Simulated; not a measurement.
# Ge2Mo (I4/mmm): notebook

One crystal, Ge2Mo, is run at these levels: PBEsol; tasks: elastic constants, density of states.

Everything below comes from runs of the program. Logs are shortened: lines on timing, memory, paths and dates and some standing lists are left out, and cuts for length are marked.

## Step 1: Starting point

It takes space group I4/mmm (No. 139, tetragonal). Conventional cell: a = 3.320 Å, b = 3.320 Å, c = 8.186 Å, α = 90.00°, β = 90.00°, γ = 90.00°. Around Mo (site symmetry 4/mmm) lie 10 Ge at 2.70 to 2.77 Å. Ge (site symmetry 4mm) is surrounded by 5 Ge at 2.65 to 2.76 Å and 5 Mo at 2.70 to 2.77 Å.

The cell comes from a database or a generator and needn't be the stable form of this composition.

## Step 2: Elastic constants, PBEsol

Input file input.yaml:

```yaml
crystal:
  lattice:
    - [-1.6600964644, 1.6600964644, 4.0931896642]
    - [1.6600964644, -1.6600964644, 4.0931896642]
    - [1.6600964644, 1.6600964644, -4.0931896642]
  atoms:
    - { symbol: Mo, position: [0.0, 0.0, 0.0] }
    - { symbol: Ge, position: [0.33832571, 0.33832571, 0.0] }
    - { symbol: Ge, position: [0.66167429, 0.66167429, 0.0] }
hamiltonian:
  xc: pbesol
  pseudopotentials: { kind: paw }
kpoints:
  mp_grid: { grid: [10, 10, 10] }
scf:
  occupations: { method: fermi_dirac, width: 0.05 }
output:
  forces: true
  stress: true
elastic:
  mode: relaxed_ion
  stencil: two_point
```

Potentials or basis: built-in PAW.

Started as:

```console
$ dft run input.yaml --threads 2 --pin off --max-ram 5632MiB --backend cpu --events-out ev --progress --plain --runs-dir out
```

Log:

```text
Warning: RAYON_NUM_THREADS=2 ignored (pool sized by the plan → 2); use --threads N
Engine: dft, aarch64-unknown-linux-gnu
Pseudopotentials: kind: paw
Pseudopotential: Mo, paw, valence charge 14, recommended cutoff 420 eV (normal), Mo.paw
Pseudopotential: Ge, paw, valence charge 14, recommended cutoff 420 eV (normal), Ge.paw
Functional definition: PBEsol
  exchange = pbesol_x
  correlation = pbesol_c
Crystal: 3 atoms, lattice volume = 45.122 Å³
Basis set: ecut = 420 eV, 897 PW (Γ), exchange–correlation on 64×64×64 points (8 copies of the dense FFT grid, shifted against one another)
Bands: 26, of which v1, the nominal top of the filled ones, is band 21 counted from 1 (20 counted from 0)
Symmetry: 16 space group operations
Space group: I4/mmm (ITA 139), of the structure as read, at distance tolerance 3.6e-5 Å
k-points: 102 of 1000
Non-local potential: Mo, projectors of the file, l = 0: 3, l = 1: 2, l = 2: 2, l = 3: 1
Non-local potential: Ge, projectors of the file, l = 0: 2, l = 1: 2, l = 2: 3, l = 3: 1
PAW form: soft (Blöchl's): semilocal exchange-correlation on the pseudo side does not see the compensation charge
PAW frozen core: Mo, regenerated for the run's functional, and the local potential with it (the file was generated under x = pbe(κ = 0.804, μ = 0.2195149727645171), c = pbe(β = 0.06672455060314922))
PAW frozen core: Ge, regenerated for the run's functional, and the local potential with it (the file was generated under x = pbe(κ = 0.804, μ = 0.2195149727645171), c = pbe(β = 0.06672455060314922))
PAW one-centre angular grid: Mo, 590 points (default); XC on 64 Gauss nodes
PAW one-centre angular grid: Ge, 590 points (default); XC on 64 Gauss nodes
Initial density: superposition of atomic densities (neutral atoms: chi_scale 0, normalization atom), corrected by the library's trained network
Initial wavefunctions: pseudopotential atomic-orbital guess
Functional: x = pbesol(κ = 0.804, μ = 0.12345679012345678), c = pbesol(β = 0.046)
SCF iter   1: F=—  HF=-13405.183560 eV  |F-HF|=—  |Δ(HF+E_count)|=         —  Δρ=4.34e-3  dr2=6.20e-3  ethr=1.77e-3  ⟨swp⟩=5.8  Hψ=10729  notcnv=0
preconditioner: auto → Kerker (q_TF=auto, 2.696 Å⁻¹)  [metal: Δε(μ)=0.028 eV  Ē_g=19.614 eV  σ=0.050 eV  W_gap=0.14  n_scr=14 (ndim 8)  ℏωp=32.2 eV  f_vac=0.000  D(μ)=0.74/eV (n_scr^D=2)]
SCF iter   2: F=—  HF=-13405.182732 eV  |F-HF|=—  |Δ(HF+E_count)|=   8.28e-4  Δρ=1.87e-3  dr2=7.53e-4  ethr=1.48e-5  ⟨swp⟩=2.1  Hψ=5162  notcnv=0
SCF iter   3: F=—  HF=-13405.182737 eV  |F-HF|=—  |Δ(HF+E_count)|=   4.86e-6  Δρ=8.25e-4  dr2=2.24e-4  ethr=1.79e-6  ⟨swp⟩=1.9  Hψ=2844  notcnv=0
SCF iter   4: F=—  HF=-13405.182725 eV  |F-HF|=—  |Δ(HF+E_count)|=   1.20e-5  Δρ=2.24e-4  dr2=2.44e-5  ethr=5.34e-7  ⟨swp⟩=3.0  Hψ=4619  notcnv=0
SCF iter   5: F=—  HF=-13405.182719 eV  |F-HF|=—  |Δ(HF+E_count)|=   6.55e-6  Δρ=7.40e-5  dr2=1.79e-6  ethr=5.81e-8  ⟨swp⟩=2.0  Hψ=4345  notcnv=0
SCF iter   6: F=—  HF=-13405.182720 eV  |F-HF|=—  |Δ(HF+E_count)|=   1.04e-6  Δρ=1.24e-5  dr2=5.96e-8  ethr=4.26e-9  ⟨swp⟩=2.4  Hψ=4008  notcnv=0
SCF iter   7: F=—  HF=-13405.182720 eV  |F-HF|=—  |Δ(HF+E_count)|=   9.68e-9  Δρ=2.66e-6  dr2=3.29e-9  ethr=1.42e-10  ⟨swp⟩=2.2  Hψ=4340  notcnv=0
SCF iter   8: F=—  HF=-13405.182720 eV  |F-HF|=—  |Δ(HF+E_count)|=  3.73e-10  Δρ=4.31e-7  dr2=8.69e-11  ethr=7.84e-12  ⟨swp⟩=2.3  Hψ=3610  notcnv=0
SCF iter   9: F=—  HF=-13405.182720 eV  |F-HF|=—  |Δ(HF+E_count)|=  1.64e-11  Δρ=8.33e-8  dr2=4.83e-12  ethr=2.07e-13 (applied; sched 1.00e-12)  ⟨swp⟩=2.6  Hψ=4236  notcnv=0  defer=36
SCF iter  10: F=—  HF=-13405.182720 eV  |F-HF|=—  |Δ(HF+E_count)|=  7.28e-12  Δρ=1.96e-8  dr2=1.84e-13  ethr=1.15e-14 (applied; sched 1.00e-12)  ⟨swp⟩=2.1  Hψ=3153  notcnv=0  defer=36
SCF iter  11: F=-13405.182720 eV  HF=-13405.182720 eV  |F-HF|=0.00e0  |Δ(HF+E_count)|=  3.64e-12  Δρ=4.59e-9  dr2=1.16e-14  ethr=1.00e-12  ⟨swp⟩=5.1  Hψ=8505  notcnv=0
SCF 1 converged in 11 iterations: F = -13405.182720 eV  dr2 = 1.16e-14
relax step   1: F+E_penalty+E_count = -13405.18271981 eV  Δ(F+E_penalty+E_count) = +0.000e0 eV  max|allowed force component| = 4.744e-2 eV/Å  Δτ_max = 0.0000 Å  (11 SCF iters, accepted)
Initial density: handed on by an earlier stage of this run
Initial wavefunctions: pseudopotential atomic-orbital guess (no wavefunctions were taken with the density)
iter 1 solved again at ethr=8.74e-4 eV; its pass at ethr=3.10e-3 eV (dr2=3.67e-1 eV) is discarded
SCF iter   1: F=—  HF=-13405.319416 eV  |F-HF|=—  |Δ(HF+E_count)|=         —  Δρ=3.74e-2  dr2=3.68e-1  ethr=8.74e-4  ⟨swp⟩=1.0  Hψ=13687  notcnv=0
preconditioner: auto → Kerker (q_TF=auto, 2.696 Å⁻¹)  [metal: Δε(μ)=0.028 eV  Ē_g=19.684 eV  σ=0.050 eV  W_gap=0.14  n_scr=14 (ndim 8)  ℏωp=32.2 eV  f_vac=0.000  D(μ)=0.73/eV (n_scr^D=2)]
SCF iter   2: F=—  HF=-13405.218720 eV  |F-HF|=—  |Δ(HF+E_count)|=   1.01e-1  Δρ=1.90e-2  dr2=1.11e-1  ethr=8.74e-4  ⟨swp⟩=2.0  Hψ=3127  notcnv=0
SCF iter   3: F=—  HF=-13405.182926 eV  |F-HF|=—  |Δ(HF+E_count)|=   3.58e-2  Δρ=1.81e-3  dr2=3.29e-3  ethr=2.65e-4  ⟨swp⟩=2.1  Hψ=4911  notcnv=0
SCF iter   4: F=—  HF=-13405.183078 eV  |F-HF|=—  |Δ(HF+E_count)|=   1.52e-4  Δρ=1.11e-3  dr2=6.27e-4  ethr=7.84e-6  ⟨swp⟩=2.0  Hψ=4672  notcnv=0
SCF iter   5: F=—  HF=-13405.182866 eV  |F-HF|=—  |Δ(HF+E_count)|=   2.11e-4  Δρ=2.99e-4  dr2=6.71e-5  ethr=1.49e-6  ⟨swp⟩=2.0  Hψ=4383  notcnv=0
[... 313 lines left out ...]
Entropy (-TS):   -0.005988 eV (-1.996 meV/atom)
Fermi energy:    16.883958 eV
--- Per-component energies (eV) ---
  E_band       = -178.706822
  E_kinetic    = 668.767898
  E_local      = -4660.598504  (includes V_loc(G=0)·N_el)
  E_nonlocal   = 986.384823
  E_hartree    = 1980.673075
  E_xc         = -335.132426
  E_vxc        = -361.687057  (∫ρ·V_xc dr)
  E_paw        = -7103.040750  (= ΣΔE_a)
  E_vpaw       = -772.920793  (= ΣTr[D̂ρ^β])
  E_aug_tail   = 0.000662  (compensation charges beyond the density's cutoff)
  E_ewald      = -4944.276807
  E_core_change = 2.045172  (= ΣΔE_core)
  E_smearing   = -0.005988  (= −TS)
  E_closure    = 0.000000  (closes the sum)
  Σ components = -13405.182845   (vs F -13405.182845, Δ=0.00e0)
--- Forces (eV/Å), atoms counted from 1 ---
  atom   1  Mo    -0.00000000     0.00000000     0.00000000
  atom   2  Ge    -0.00000000    -0.00000000     0.00004443
  atom   3  Ge     0.00000000    -0.00000000    -0.00004443
  max |Σ_I F_I| component: 1.11e-16 eV/Å
--- Stress (GPa, compression-positive) ---
       -2.989504      -0.000000       0.000000
       -0.000000      -2.989504       0.000000
        0.000000       0.000000      -1.166991
  P = ⅓ Tr σ = -2.3820 GPa (-23.820 kbar)
--- Band table (eV; the first three rows and the last of 102) ---
  k-point 0: bands = ["-43.8527", "-17.9939", "-17.9549", "-17.9549", "-7.7541", "-7.7518", "-7.7334", "-7.7063", "-7.7063", "-7.6716", "-7.6649", "-7.6649", "-7.6638", "-7.6189", "3.3625", "10.9810", "12.2593", "14.2739", "14.5720", "14.5720", "17.3014", "19.6641", "20.4985", "20.5292", "20.5292", "21.7859"]
  k-point 1: bands = ["-43.8506", "-17.9904", "-17.9709", "-17.9692", "-7.7583", "-7.7453", "-7.7355", "-7.7111", "-7.7052", "-7.6738", "-7.6690", "-7.6653", "-7.6530", "-7.6157", "3.6502", "11.2293", "11.7728", "14.0244", "14.3365", "15.2992", "16.3815", "18.6641", "19.9536", "20.5825", "20.9078", "20.9814"]
  k-point 2: bands = ["-43.8451", "-18.0109", "-18.0063", "-17.9818", "-7.7779", "-7.7341", "-7.7333", "-7.7183", "-7.6971", "-7.6775", "-7.6765", "-7.6549", "-7.6443", "-7.6058", "4.4739", "11.1378", "11.7119", "12.9007", "14.5583", "14.8090", "15.8255", "18.3104", "19.9946", "20.5040", "20.6006", "20.8920"]
  k-point 101: bands = ["-43.8524", "-18.0053", "-17.9549", "-17.9549", "-7.8136", "-7.7622", "-7.7510", "-7.7510", "-7.7456", "-7.6541", "-7.6271", "-7.6230", "-7.6230", "-7.6037", "5.1022", "6.5231", "14.0505", "15.3553", "16.3868", "16.3868", "16.5043", "16.5043", "17.3337", "19.8981", "21.2254", "24.1424"]
--- Elastic constants: 4 strain directions × 2 members + reference (group order 16) ---
  dense FFT box of the reference and of every strained cell: 32×32×32
  strains applied: 11, 33, 23, 12; error gains: componentwise 1.00 (the most a stress slope's error grows in a printed constant), spectral 1.41 (1 for all six strains in a standard setting)
  reference relaxed by the batch: 3 steps; max|allowed force component| 4.74e-2 eV/Å at the deck's positions, 4.44e-5 at the last accepted step, 4.44e-5 by the solve of record
  largest displacement 2.6e-3 Å; the constants are those of the deck's cell at these positions:
  atoms:
    - { symbol: Mo, position: [-8.829317813506924e-20, -8.829317813506931e-20, -7.462303183895518e-35] }
    - { symbol: Ge, position: [0.3380033671113505, 0.3380033671113505, 3.86710448396205e-35] }
    - { symbol: Ge, position: [0.6619966328886495, 0.6619966328886495, 3.595198699933469e-35] }
  C = ∂σ_k/∂η_j (tension-positive GPa; Voigt order 11 22 33 23 13 12):
       316.062    100.231     82.133      0.000      0.000      0.000
       100.231    316.062     82.133      0.000      0.000      0.000
        83.968     83.968    352.129     -0.000      0.000      0.000
         0.000      0.000     -0.000    151.393      0.000     -0.000
        -0.000     -0.000      0.000      0.000    151.393     -0.000
         0.000      0.000     -0.000      0.000      0.000    166.658
  reference stress σ⁰ (GPa):      2.990      2.990      1.167     -0.000     -0.000      0.000
  C* (energy form; C + prestress term) asymmetry max|C*_kj − C*_jk| = 1.230e-2 GPa — a small one proves nothing (zero by symmetry where the batch's group is 432, −43m or m−3m); a large one is finite-difference/SCF noise where every solve meets its electron count
  moduli (Voigt/Reuss/Hill, GPa): K = 168.55/168.45/168.50   G = 141.75/138.53/140.14   E = 329.17   ν = 0.174
  mechanically stable: yes (min eigenvalue of sym C = 151.39 GPa)
  the stresses are not corrected for the forces that the relaxations left standing (`elastic.f_tol`)
  strain η (Voigt 11):  stress-route row diagonal C_11 = 316.06 GPa, energy-path curvature d²(F+E_count+ΔE)/dδ²/Ω₀ = 315.91 GPa
         δ    σ_11 (GPa)             F (eV)   n_scf  n_hpsi   n_pw
    -2.000e-3       2.3534      -13405.1843475       4   58155    906   relax 2 steps, max|allowed force component| 8.57e-6 eV/Å
     2.000e-3       3.6177      -13405.1809860       4   57746    906   relax 3 steps, max|allowed force component| 1.10e-7 eV/Å
  strain η (Voigt 33):  stress-route row diagonal C_33 = 352.13 GPa, energy-path curvature d²(F+E_count+ΔE)/dδ²/Ω₀ = 352.16 GPa
         δ    σ_33 (GPa)             F (eV)   n_scf  n_hpsi   n_pw
    -2.000e-3       0.4546      -13405.1833025       4   34478    902   relax 3 steps, max|allowed force component| 2.43e-6 eV/Å
     2.000e-3       1.8631      -13405.1819923       4   34687    906   relax 3 steps, max|allowed force component| 2.37e-6 eV/Å
  strain η (Voigt 23):  stress-route row diagonal C_44 = 151.39 GPa, energy-path curvature d²(F+E_count+ΔE)/dδ²/Ω₀ = 150.36 GPa
         δ    σ_23 (GPa)             F (eV)   n_scf  n_hpsi   n_pw
    -2.000e-3      -0.3028      -13405.1827613       4   95772    906   relax 3 steps, max|allowed force component| 1.79e-6 eV/Å
     2.000e-3       0.3028      -13405.1827613       4   95558    906   relax 3 steps, max|allowed force component| 1.79e-6 eV/Å
  strain η (Voigt 12):  stress-route row diagonal C_66 = 166.66 GPa, energy-path curvature d²(F+E_count+ΔE)/dδ²/Ω₀ = 165.17 GPa
         δ    σ_12 (GPa)             F (eV)   n_scf  n_hpsi   n_pw
    -2.000e-3      -0.3333      -13405.1827520       4   57890    906   relax 1 steps, max|allowed force component| 1.09e-5 eV/Å
     2.000e-3       0.3333      -13405.1827520       4   58035    906   relax 1 steps, max|allowed force component| 1.09e-5 eV/Å
```

Wall time 2.2 min (2 threads of Arm Neoverse V2, shared host); peak memory 0.59 GiB.

Results:

* Free energy: -13405.1828 eV
* Pressure: -2.4 GPa
* Band gap on the k mesh: none (metal or under the smearing width)
* Voigt bulk modulus: 169 GPa

Levels at points of the mesh, in eV from the Fermi level:
```
              k point  band 19  band 20  band 21  band 22  band 23  band 24
   (0.00, 0.00, 0.00)    -2.31    -2.31     0.42     2.78     3.61     3.65
  (0.00, 0.00, -0.50)    -3.96    -2.66    -1.03     1.87     2.08     3.12
  (0.00, -0.50, 0.00)    -2.26    -2.15    -0.12     1.83     2.81     3.53
(-0.50, -0.50, -0.50)    -0.50    -0.50    -0.38    -0.38     0.45     3.01
```

Elastic tensor in Voigt notation (GPa, in the Cartesian axes of the cell as first typed):
```
316 100  82   0   0   0
100 316  82   0   0   0
 84  84 352   0   0   0
  0   0   0 151   0   0
  0   0   0   0 151   0
  0   0   0   0   0 167
```

Caveat: elastic constants of metals need much finer meshes, so these are rough; the PAW data sets come from PBE, with cores solved anew for the run's functional, which leaves a small shift of forces and pressure.

## Step 3: Density of states, PBEsol

input.yaml: that of step 2 with these lines changed.

```diff
@@ -16,2 +16,3 @@
   occupations: { method: fermi_dirac, width: 0.05 }
+  n_extra_bands: 7
 output:
@@ -19,4 +20,3 @@
   stress: true
-elastic:
-  mode: relaxed_ion
-  stencil: two_point
+  eigenvalues: true
+  dos: { projected: false, de: 0.05, nscf_kmesh: { grid: [15, 15, 15] } }
```

Potentials or basis: built-in PAW.

Started as:

```console
$ dft run input.yaml --threads 2 --pin off --max-ram 5632MiB --backend cpu --events-out ev --progress --plain --runs-dir out
```

Wall time 5.6 s (2 threads of Arm Neoverse V2, shared host); peak memory 0.42 GiB.

It converged, with:

- Free energy: -13405.1827 eV
- Pressure: -2.3 GPa
- Largest force: 0.047 eV/Å
- Band gap on the k mesh: none (metal or under the smearing width)
- Density of states at the Fermi level: 0.43 states/eV per cell

Forces in eV/Å, atoms in the order of the input:
```
Mo   0.000  0.000  0.000
Ge   0.000  0.000 -0.047
Ge   0.000  0.000  0.047
```

Stress tensor (GPa, compression positive):
```
-2.96  0.00  0.00
 0.00 -2.96  0.00
 0.00  0.00 -1.06
```

Levels at points of the mesh, in eV from the Fermi level:
| k point | band 19 | band 20 | band 21 | band 22 | band 23 | band 24 |
| --- | --- | --- | --- | --- | --- | --- |
| (0.00, 0.00, 0.00) | -2.30 | -2.30 | 0.41 | 2.80 | 3.61 | 3.63 |
| (0.00, 0.00, -0.50) | -3.95 | -2.66 | -1.05 | 1.87 | 2.08 | 3.13 |
| (0.00, -0.50, 0.00) | -2.26 | -2.14 | -0.12 | 1.82 | 2.81 | 3.54 |
| (-0.50, -0.50, -0.50) | -0.50 | -0.50 | -0.37 | -0.37 | 0.45 | 3.01 |

States per cell in windows of 0.5 eV (zero at the Fermi level; states under -8 eV left out):
| from (eV) | total |
| --- | --- |
| -8.0 | 0.30 |
| -7.5 | 0.24 |
| -7.0 | 0.18 |
| -6.5 | 0.15 |
| -6.0 | 0.35 |
| -5.5 | 0.70 |
| -5.0 | 0.64 |
| -4.5 | 0.35 |
| -4.0 | 0.62 |
| -3.5 | 0.69 |
| -3.0 | 0.97 |
| -2.5 | 1.73 |
| -2.0 | 2.11 |
| -1.5 | 0.75 |
| -1.0 | 0.53 |
| -0.5 | 0.50 |
| 0.0 | 0.30 |
| 0.5 | 0.47 |
| 1.0 | 0.92 |
| 1.5 | 1.55 |
| 2.0 | 0.70 |
| 2.5 | 0.49 |
| 3.0 | 0.78 |
| 3.5 | 1.00 |
| 4.0 | 1.15 |
| 4.5 | 0.70 |
| 5.0 | 0.73 |
| 5.5 | 0.78 |
| 6.0 | 0.74 |
| 6.5 | 0.76 |
| 7.0 | 0.73 |
| 7.5 | 0.80 |

Caveat: the PAW data sets come from PBE, with cores solved anew for the run's functional, which leaves a small shift of forces and pressure.
